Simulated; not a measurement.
# ZrN: under pressure

The task, for ZrN: put it under pressure.

Computed with an electronic-structure code (DFT LDA, scalar-relativistic, plane waves, PAW, unless a step's input says otherwise).

4 further runs of the same task are left out: 4 set aside as unsound or not needed.

**1. Starting point**

Symmetry: Fm-3m, No. 225, cubic system. The conventional cell has a = 4.525 Å, b = 4.525 Å, c = 4.525 Å, α = 90.00°, β = 90.00°, γ = 90.00°. Around Zr (site symmetry m-3m) lie 6 N at 2.26 Å. Around N (site symmetry m-3m) lie 6 Zr at 2.26 Å.

As a file:

```cif
data_structure
_symmetry_space_group_name_H-M 'Fm-3m'
_symmetry_Int_Tables_number 225
_cell_length_a 4.5254
_cell_length_b 4.5254
_cell_length_c 4.5254
_cell_angle_alpha 90.000
_cell_angle_beta 90.000
_cell_angle_gamma 90.000
_cell_volume 92.68
loop_
_atom_site_label
_atom_site_type_symbol
_atom_site_symmetry_multiplicity
_atom_site_Wyckoff_symbol
_atom_site_fract_x
_atom_site_fract_y
_atom_site_fract_z
_atom_site_occupancy
Zr1 Zr 4 a 0.00000 0.00000 0.00000 1
N1 N 4 b 0.50000 0.00000 0.00000 1
```

It is the result of an earlier relaxation at this level (volume 11.58 Å³/atom; gap on the mesh: none (metal)).

**2. Relaxing at 40 GPa**

At a set pressure the run lowers the enthalpy E + PV, so the energy alone may rise along the way.

Input file input.yaml:

```yaml
crystal:
  lattice:
    - [0.0, 2.2626914552, 2.2626914552]
    - [2.2626914552, 0.0, 2.2626914552]
    - [2.2626914552, 2.2626914552, 0.0]
  atoms:
    - { symbol: Zr, position: [0.0, 0.0, 0.0] }
    - { symbol: "N", position: [0.5, 0.5, 0.5] }
basis:
  ecutwfc: 420
kpoints:
  mp_grid: { grid: [16, 16, 16] }
hamiltonian:
  xc: lda
scf:
  occupations: { method: fermi_dirac, width: 0.15 }
output:
  forces: true
  stress: true
  eigenvalues: true
relax:
  adjacent_minimum: "off"
  f_tol: 0.001
  max_steps: 60
  cell: { stress_tol: 0.02, p_target: 40.0 }
```

Command:

```sh
$ dft run input.yaml --threads 1 --pin off --max-ram 3072MiB --backend cpu --events-out ev --progress --plain --runs-dir out
```

Log:

```text
Warning: RAYON_NUM_THREADS=1 ignored (pool sized by the plan → 1); use --threads N
Engine: dft, x86_64-unknown-linux-gnu
Pseudopotentials: kind: paw
Pseudopotential: Zr, paw, valence charge 12, recommended cutoff 420 eV (normal), Zr.paw
Pseudopotential: N, paw, valence charge 5, recommended cutoff 420 eV (normal), N.paw
Functional definition: SPW92
  exchange = slater_x
  correlation = pw_c
Crystal: 2 atoms, lattice volume = 23.169 Å³
Basis set: ecut = 420 eV, 459 PW (Γ)
Bands: 13, of which v1, the nominal top of the filled ones, is band 9 counted from 1 (8 counted from 0)
Symmetry: 48 space group operations
Space group: Fm-3m (ITA 225), of the structure as read, at distance tolerance 2.9e-5 Å
k-points: 145 of 4096
Non-local potential: Zr, projectors of the file, l = 0: 3, l = 1: 2, l = 2: 2, l = 3: 2
Non-local potential: N, projectors of the file, l = 0: 2, l = 1: 2, l = 2: 1
PAW form: soft (Blöchl's): semilocal exchange-correlation on the pseudo side does not see the compensation charge
PAW frozen core: Zr, regenerated for the run's functional, and the local potential with it (the file was generated under x = pbe(κ = 0.804, μ = 0.2195149727645171), c = pbe(β = 0.06672455060314922))
PAW frozen core: N, regenerated for the run's functional, and the local potential with it (the file was generated under x = pbe(κ = 0.804, μ = 0.2195149727645171), c = pbe(β = 0.06672455060314922))
PAW one-centre angular grid: Zr, 590 points (default); XC on 64 Gauss nodes
PAW one-centre angular grid: N, 110 points (default); XC on 64 Gauss nodes
Initial density: superposition of atomic densities (neutral atoms: chi_scale 0, normalization atom), corrected by the library's trained network
Initial wavefunctions: pseudopotential atomic-orbital guess
Functional: x = slater, c = lda
SCF iter   1: F=—  HF=-4455.369922 eV  |F-HF|=—  |Δ(HF+E_count)|=         —  Δρ=8.76e-3  dr2=1.70e-2  ethr=1.77e-3  ⟨swp⟩=5.0  Hψ=9106  notcnv=0
preconditioner: auto → none  [metal: Δε(μ)=0.014 eV  Ē_g=19.001 eV  σ=0.150 eV  W_gap=0.02  n_scr=8 (ndim 8)  ℏωp=29.9 eV  f_vac=0.000  D(μ)=0.62/eV (n_scr^D=0)  sad-step TF]
SCF iter   2: F=—  HF=-4455.367687 eV  |F-HF|=—  |Δ(HF+E_count)|=   2.23e-3  Δρ=5.51e-3  dr2=7.53e-3  ethr=9.98e-5  ⟨swp⟩=1.0  Hψ=3045  notcnv=0
SCF iter   3: F=—  HF=-4455.366080 eV  |F-HF|=—  |Δ(HF+E_count)|=   1.61e-3  Δρ=8.02e-4  dr2=6.62e-5  ethr=4.43e-5  ⟨swp⟩=2.2  Hψ=2304  notcnv=0
SCF iter   4: F=—  HF=-4455.366052 eV  |F-HF|=—  |Δ(HF+E_count)|=   2.80e-5  Δρ=1.31e-4  dr2=2.91e-6  ethr=3.90e-7  ⟨swp⟩=2.2  Hψ=3137  notcnv=0
iter 5 did not close the SCF: its close was put off for the readings that it lacked (scf_convergence_deferred on its scf_iter line)
SCF iter   5: F=-4455.366051 eV  HF=-4455.366051 eV  |F-HF|=5.58e-8  |Δ(HF+E_count)|=   1.17e-6  Δρ=2.42e-5  dr2=7.77e-8  ethr=1.71e-8  ⟨swp⟩=2.9  Hψ=3249  notcnv=0
SCF iter   6: F=-4455.366051 eV  HF=-4455.366051 eV  |F-HF|=7.37e-11  |Δ(HF+E_count)|=   3.17e-8  Δρ=1.71e-6  dr2=1.56e-10  ethr=4.57e-10  ⟨swp⟩=2.2  Hψ=6849  notcnv=0
SCF 1 converged in 6 iterations: F = -4455.366051 eV  dr2 = 1.56e-10
relax step   1: F+E_penalty+E_count = -4455.36605092 eV  Δ(F+E_penalty+E_count) = +0.000e0 eV  max|allowed force component| = 8.579e-30 eV/Å  Δτ_max = 0.0000 Å  P = +0.003 GPa  Ω = 23.169 Å³  (6 SCF iters, dr2 threshold 1.00e-7 eV, accepted)
Crystal: 2 atoms, lattice volume = 19.943 Å³
Basis set: ecut = 420 eV, 387 PW (Γ)
Initial density: handed on by an earlier stage of this run
Initial wavefunctions: those handed on with the density
iter 1 solved again at ethr=9.45e-4 eV; its pass at ethr=3.10e-3 eV (dr2=1.61e-1 eV) is discarded
SCF iter   1: F=—  HF=-4454.898635 eV  |F-HF|=—  |Δ(HF+E_count)|=         —  Δρ=2.87e-2  dr2=1.61e-1  ethr=9.45e-4  ⟨swp⟩=1.0  Hψ=12224  notcnv=0
preconditioner: auto → none  [metal: Δε(μ)=0.063 eV  Ē_g=20.112 eV  σ=0.150 eV  W_gap=0.10  n_scr=8 (ndim 8)  ℏωp=32.2 eV  f_vac=0.000  D(μ)=0.52/eV (n_scr^D=0)]
SCF iter   2: F=—  HF=-4454.859606 eV  |F-HF|=—  |Δ(HF+E_count)|=   3.90e-2  Δρ=7.18e-3  dr2=1.22e-2  ethr=9.45e-4  ⟨swp⟩=2.0  Hψ=2911  notcnv=0
SCF iter   3: F=—  HF=-4454.856375 eV  |F-HF|=—  |Δ(HF+E_count)|=   3.23e-3  Δρ=1.27e-3  dr2=2.39e-4  ethr=7.16e-5  ⟨swp⟩=1.9  Hψ=2299  notcnv=0
SCF iter   4: F=—  HF=-4454.856306 eV  |F-HF|=—  |Δ(HF+E_count)|=   6.90e-5  Δρ=1.63e-4  dr2=2.42e-6  ethr=1.41e-6  ⟨swp⟩=2.0  Hψ=2302  notcnv=0
SCF iter   5: F=—  HF=-4454.856305 eV  |F-HF|=—  |Δ(HF+E_count)|=   1.20e-6  Δρ=1.31e-5  dr2=1.37e-8  ethr=1.42e-8  ⟨swp⟩=2.2  Hψ=3133  notcnv=0
SCF iter   6: F=-4454.856305 eV  HF=-4454.856305 eV  |F-HF|=5.55e-11  |Δ(HF+E_count)|=   3.19e-9  Δρ=1.01e-6  dr2=8.76e-11  ethr=8.04e-11  ⟨swp⟩=2.2  Hψ=5985  notcnv=0
SCF 2 converged in 6 iterations: F = -4454.856305 eV  dr2 = 8.76e-11
relax step   2: F+E_penalty+E_count = -4454.85630483 eV  Δ(F+E_penalty+E_count) = +5.097e-1 eV  max|allowed force component| = 5.851e-30 eV/Å  Δτ_max = 0.0000 Å  P = +58.823 GPa  Ω = 19.943 Å³  energy of the carried Pulay correction = +1.085e-2 eV  (6 SCF iters, dr2 threshold 2.00e-7 eV, accepted)
Crystal: 2 atoms, lattice volume = 20.873 Å³
Basis set: ecut = 420 eV, 411 PW (Γ)
iter 1 solved again at ethr=1.28e-4 eV; its pass at ethr=3.10e-3 eV (dr2=2.18e-2 eV) is discarded
SCF iter   1: F=—  HF=-4455.135087 eV  |F-HF|=—  |Δ(HF+E_count)|=         —  Δρ=1.01e-2  dr2=2.17e-2  ethr=1.28e-4  ⟨swp⟩=1.0  Hψ=11949  notcnv=0
preconditioner: auto → none  [metal: Δε(μ)=0.022 eV  Ē_g=19.693 eV  σ=0.150 eV  W_gap=0.04  n_scr=8 (ndim 8)  ℏωp=31.5 eV  f_vac=0.000  D(μ)=0.55/eV (n_scr^D=0)]
SCF iter   2: F=—  HF=-4455.130015 eV  |F-HF|=—  |Δ(HF+E_count)|=   5.07e-3  Δρ=2.65e-3  dr2=1.78e-3  ethr=1.27e-4  ⟨swp⟩=2.1  Hψ=2191  notcnv=0
SCF iter   3: F=—  HF=-4455.129572 eV  |F-HF|=—  |Δ(HF+E_count)|=   4.43e-4  Δρ=4.52e-4  dr2=3.33e-5  ethr=1.05e-5  ⟨swp⟩=2.0  Hψ=2240  notcnv=0
SCF iter   4: F=—  HF=-4455.129563 eV  |F-HF|=—  |Δ(HF+E_count)|=   9.10e-6  Δρ=4.88e-5  dr2=2.28e-7  ethr=1.96e-7  ⟨swp⟩=2.2  Hψ=2357  notcnv=0
iter 5 did not close the SCF: its close was put off for the readings that it lacked (scf_convergence_deferred on its scf_iter line)
SCF iter   5: F=-4455.129563 eV  HF=-4455.129563 eV  |F-HF|=3.80e-10  |Δ(HF+E_count)|=  7.67e-10  Δρ=3.85e-6  dr2=9.72e-10  ethr=1.34e-9  ⟨swp⟩=2.3  Hψ=3049  notcnv=0
SCF iter   6: F=-4455.129563 eV  HF=-4455.129563 eV  |F-HF|=9.09e-13  |Δ(HF+E_count)|=  4.12e-10  Δρ=1.87e-7  dr2=3.38e-12  ethr=5.72e-12  ⟨swp⟩=1.6  Hψ=4961  notcnv=0
SCF 3 converged in 6 iterations: F = -4455.129563 eV  dr2 = 3.38e-12
relax step   3: F+E_penalty+E_count = -4455.12956304 eV  Δ(F+E_penalty+E_count) = -2.733e-1 eV  max|allowed force component| = 1.055e-29 eV/Å  Δτ_max = 0.0000 Å  P = +37.252 GPa  Ω = 20.873 Å³  energy of the carried Pulay correction = +7.562e-3 eV  (6 SCF iters, dr2 threshold 2.00e-7 eV, accepted)
[... 12 lines left out ...]
relax step   4: F+E_penalty+E_count = -4455.10034230 eV  Δ(F+E_penalty+E_count) = +2.922e-2 eV  max|allowed force component| = 2.945e-29 eV/Å  Δτ_max = 0.0000 Å  P = +39.852 GPa  Ω = 20.750 Å³  energy of the carried Pulay correction = +7.990e-3 eV  (6 SCF iters, dr2 threshold 2.00e-7 eV, accepted)
[... 15 lines left out ...]
relax step   5: F+E_penalty+E_count = -4455.09863387 eV  Δ(F+E_penalty+E_count) = +1.708e-3 eV  max|allowed force component| = 4.155e-29 eV/Å  Δτ_max = 0.0000 Å  P = +40.001 GPa  Ω = 20.743 Å³  energy of the carried Pulay correction = +8.015e-3 eV  (7 SCF iters, dr2 threshold 5.45e-8 eV, accepted)
[... 10 lines left out ...]
relax step   6: F+E_penalty+E_count = -4455.09363861 eV  Δ(F+E_penalty+E_count) = +4.995e-3 eV  max|allowed force component| = 2.393e-29 eV/Å  Δτ_max = 0.0000 Å  P = +39.636 GPa  Ω = 20.743 Å³  stress off target by 3.64e-1 GPa  SCF on the basis re-selected at this cell (its energy is not comparable with the rows above)  (6 SCF iters)
[... 14 lines left out ...]
relax step   7: F+E_penalty+E_count = -4455.08947847 eV  Δ(F+E_penalty+E_count) = +4.160e-3 eV  max|allowed force component| = 3.911e-30 eV/Å  Δτ_max = 0.0000 Å  P = +40.001 GPa  Ω = 20.726 Å³  energy of the carried Pulay correction = +6.105e-5 eV  (6 SCF iters, dr2 threshold 2.00e-7 eV, accepted)
iter 1 solved again at ethr=3.06e-8 eV; its pass at ethr=3.10e-3 eV (dr2=5.21e-6 eV) is discarded
SCF iter   1: F=—  HF=-4455.089407 eV  |F-HF|=—  |Δ(HF+E_count)|=         —  Δρ=6.23e-6  dr2=1.44e-9  ethr=3.06e-8  ⟨swp⟩=3.1  Hψ=15008  notcnv=0
preconditioner: auto → none  [metal: Δε(μ)=0.028 eV  Ē_g=19.771 eV  σ=0.150 eV  W_gap=0.05  n_scr=8 (ndim 8)  ℏωp=31.6 eV  f_vac=0.000  D(μ)=0.54/eV (n_scr^D=0)]
SCF iter   2: F=—  HF=-4455.089406 eV  |F-HF|=—  |Δ(HF+E_count)|=   4.17e-7  Δρ=2.87e-6  dr2=1.98e-10  ethr=8.48e-12  ⟨swp⟩=2.4  Hψ=3203  notcnv=0
SCF iter   3: F=—  HF=-4455.089406 eV  |F-HF|=—  |Δ(HF+E_count)|=  1.24e-10  Δρ=5.02e-7  dr2=5.81e-12  ethr=1.16e-12  ⟨swp⟩=1.9  Hψ=2537  notcnv=0
iter 4 did not close the SCF: its close was put off for the readings that it lacked (scf_convergence_deferred on its scf_iter line)
SCF iter   4: F=-4455.089406 eV  HF=-4455.089406 eV  |F-HF|=2.73e-12  |Δ(HF+E_count)|=  3.64e-12  Δρ=2.64e-8  dr2=5.38e-14  ethr=1.00e-12  ⟨swp⟩=1.0  Hψ=1885  notcnv=0
iter 5 did not close the SCF: its close was put off for the readings that it lacked (scf_convergence_deferred on its scf_iter line)
SCF iter   5: F=-4455.089406 eV  HF=-4455.089406 eV  |F-HF|=9.09e-13  |Δ(HF+E_count)|=  9.09e-13  Δρ=5.05e-9  dr2=3.53e-15  ethr=1.00e-12  ⟨swp⟩=1.0  Hψ=1885  notcnv=0
iter 6 did not close the SCF: its close was put off for the readings that it lacked (scf_convergence_deferred on its scf_iter line)
SCF iter   6: F=-4455.089406 eV  HF=-4455.089406 eV  |F-HF|=0.00e0  |Δ(HF+E_count)|=  9.09e-13  Δρ=4.09e-10  dr2=1.99e-17  ethr=1.00e-12  ⟨swp⟩=1.0  Hψ=1885  notcnv=0
iter 7 did not close the SCF: its close was put off for the readings that it lacked (scf_convergence_deferred on its scf_iter line)
SCF iter   7: F=-4455.089406 eV  HF=-4455.089406 eV  |F-HF|=9.09e-13  |Δ(HF+E_count)|=  9.09e-13  Δρ=3.32e-10  dr2=2.10e-17  ethr=1.00e-12  ⟨swp⟩=1.0  Hψ=1885  notcnv=0
SCF iter   8: F=-4455.089406 eV  HF=-4455.089406 eV  |F-HF|=1.82e-12  |Δ(HF+E_count)|=    0.00e0  Δρ=1.21e-10  dr2=2.30e-18  ethr=1.00e-12  ⟨swp⟩=1.7  Hψ=4713  notcnv=0
SCF 8 converged in 8 iterations: F = -4455.089406 eV  dr2 = 2.30e-18
relax step   8: F+E_penalty+E_count = -4455.08940633 eV  Δ(F+E_penalty+E_count) = +7.213e-5 eV  max|allowed force component| = 3.846e-30 eV/Å  Δτ_max = 0.0000 Å  P = +39.999 GPa  Ω = 20.726 Å³  stress off target by 1.21e-3 GPa  SCF on the basis re-selected at this cell (its energy is not comparable with the rows above)  (8 SCF iters)
basis re-selected at this cell: Δ(F+E_penalty+E_count) = +7.213e-5 eV, ΔP = -0.003 GPa vs the last step (what re-selecting the basis moved, of the pressure what is left beyond the Pulay correction that the steps carried, after the strain that the cell walked since its last selection, with what the two solves' SCF thresholds leave and, on support functions, any second-order correction that the steps lacked; it is no measure of the basis error at this ecutwfc). This SCF's stress stands 1.21e-3 GPa from its target on what of the cell is left free (relax.cell.stress_tol is 2.00e-2 GPa) and its largest allowed force component is 3.85e-30 eV/Å (relax.f_tol is 1.00e-3 eV/Å): within both
SCF converged after 8 iterations
Free energy (F): -4455.089406 eV
Harris-Foulkes:  -4455.089406 eV  (|F-HF|=1.82e-12)
Internal energy: -4455.049061 eV  (E = F + TS)
E sigma→0 (E₀):  -4455.069233 eV
Entropy (-TS):   -0.040346 eV (-20.173 meV/atom)
Fermi energy:    20.330291 eV
--- Per-component energies (eV) ---
  E_band       = 20.252125
  E_kinetic    = 479.517646
  E_local      = -540.761953  (includes V_loc(G=0)·N_el)
  E_nonlocal   = 129.378684
  E_hartree    = 165.086752
  E_xc         = -225.986012
  E_vxc        = -274.507342  (∫ρ·V_xc dr)
  E_paw        = -2967.393779  (= ΣΔE_a)
  E_vpaw       = -103.548533  (= ΣTr[D̂ρ^β])
  E_aug_tail   = 0.000120  (compensation charges beyond the density's cutoff)
  E_ewald      = -1495.340964
  E_core_change = 0.450445  (= ΣΔE_core)
  E_smearing   = -0.040346  (= −TS)
  E_closure    = 0.000000  (closes the sum)
  Σ components = -4455.089406   (vs F -4455.089406, Δ=0.00e0)
--- Forces (eV/Å), atoms counted from 1 ---
  atom   1  Zr    -0.00000000     0.00000000     0.00000000
  atom   2  N      0.00000000    -0.00000000    -0.00000000
  max |Σ_I F_I| component: 7.03e-30 eV/Å
--- Stress (GPa, compression-positive) ---
       39.998792      -0.000000      -0.000000
       -0.000000      39.998792      -0.000000
       -0.000000      -0.000000      39.998792
  P = ⅓ Tr σ = 39.9988 GPa (399.988 kbar)
--- Band table (eV; the first three rows and the last of 145) ---
  k-point 0: bands = ["-28.7182", "-6.1717", "-6.1717", "-6.1717", "3.6851", "17.5087", "17.5087", "17.5087", "19.8278", "19.8278", "19.8278", "22.2579", "22.2579"]
  k-point 1: bands = ["-28.7079", "-6.2619", "-6.1773", "-6.1773", "3.8041", "17.1320", "17.2170", "17.2170", "19.9754", "19.9754", "19.9827", "22.6233", "22.6233"]
  k-point 2: bands = ["-28.6783", "-6.5098", "-6.1930", "-6.1930", "4.1367", "16.2762", "16.5672", "16.5672", "20.2826", "20.3532", "20.3532", "23.5466", "23.5466"]
  k-point 144: bands = ["-28.3479", "-7.2653", "-7.2653", "-6.9071", "4.9729", "14.3133", "15.5368", "15.5368", "21.5448", "21.5448", "26.0262", "26.4973", "27.6695"]
--- Relaxed structure (6 steps of the walk, 6 accepted, 2 SCFs on fresh bases) ---
  F+E_penalty+E_count = -4455.08940633 eV   max|allowed force component| = 3.846e-30 eV/Å   (the final SCF, on the basis selected at the relaxed cell)
  cell:  # Å, volume = 20.7256 Å³
    - [-3.525038601248342e-34, 2.1801813145029287, 2.1801813145029287]
    - [2.1801813145029287, -2.7317885235372776e-33, 2.1801813145029287]
    - [2.1801813145029287, 2.1801813145029287, -1.8697626905086396e-33]
  atoms:
    - { symbol: Zr, position: [-5.208969166848874e-36, 3.103215673864424e-36, 5.541456560476428e-36] }
    - { symbol: N, position: [0.5, 0.5, 0.5] }
```

Run time: 62 s. Hardware: 1 thread of Intel Xeon at 2.50GHz (Skylake/Cascade Lake), shared host; peak memory 0.36 GiB.

Step by step:

| step | energy from step 1 (eV/cell) | largest force component (eV/Å) | pressure (GPa) | volume (Å³) |
| --- | --- | --- | --- | --- |
| 1 | 0.0000 | 0.0000 | 0.00 | 23.17 |
| 2 | 0.5097 | 0.0000 | 58.82 | 19.94 |
| 3 | 0.2365 | 0.0000 | 37.25 | 20.87 |
| 4 | 0.2657 | 0.0000 | 39.85 | 20.75 |
| 5 | 0.2674 | 0.0000 | 40.00 | 20.74 |
| 6 | 0.2724 | 0.0000 | 39.64 | 20.74 |
| 7 | 0.2766 | 0.0000 | 40.00 | 20.73 |
| 8 | 0.2766 | 0.0000 | 40.00 | 20.73 |

Step 1 is the start. Steps 6, 8 each repeat the geometry before them on a plane-wave basis chosen anew, so the energy can jump there without any move.

Lengths and angles in the start's conventional setting:

«Before» is this run's own start.

|  | before | after | change |
| --- | --- | --- | --- |
| a (Å) | 4.525 | 4.360 | -3.6 % |
| b (Å) | 4.525 | 4.360 | -3.6 % |
| c (Å) | 4.525 | 4.360 | -3.6 % |
| volume (Å³/atom) | 11.58 | 10.36 | -10.5 % |
| shortest distance (Å) | 2.263 | 2.180 | -3.6 % |
| space group (0.01 Å) | Fm-3m | Fm-3m | same |

The run keeps the 48 symmetry operations of the start, so it could not have lowered the symmetry.

(Part 1 of 2 ends here.)
